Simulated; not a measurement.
The system is InGaN2.

```
CELL_PARAMETERS angstrom
3.39929 0.00000 0.00000
-1.69964 2.94387 0.00000
0.00000 0.00000 5.55161
ATOMIC_POSITIONS crystal
In 0.00000 0.00000 0.99840
Ga 0.66667 0.33333 0.49536
N 0.00000 0.00000 0.60222
N 0.66667 0.33333 0.14562
```

The cell comes from a database or a generator and needn't be the stable form of this composition.

Base run:

| Item | Value |
| --- | --- |
| Program | unnamed code |
| Functional | HSE06 |
| Potentials or basis | built-in PAW |
| Cutoff | 420 eV (not typed: the program's choice for these potentials) |
| k mesh | 6 × 6 × 4 |
| Occupations | fermi-dirac, width 0.05 eV |
| Spin | no spin polarisation |

Its results: band gap on the k mesh 1.26 eV, direct; pressure -5.7 GPa; largest force 0.182 eV/Å.

Q: The run is repeated on the same cell with these changes: functional from HSE06 to PBE0. What comes out?

A: Band gap on the k mesh 1.90 eV, direct; pressure -5.9 GPa; largest force 0.182 eV/Å.

Caveats: spin-orbit coupling is left out, which moves the levels of the heavy elements; the PAW data sets come from PBE, with cores solved anew for the run's functional, which leaves a small shift of forces and pressure; the thresholds are loose for stress.

Wall times with 4 atoms in the input: PBE0 single point, 39 s; HSE06 band structure, 91 s. They ran on one NVIDIA H100 GPU, with 2 threads of AMD EPYC 7R13 (Zen 3). This isn't a like-for-like benchmark. The hosts were shared with other jobs. The program was a development build.
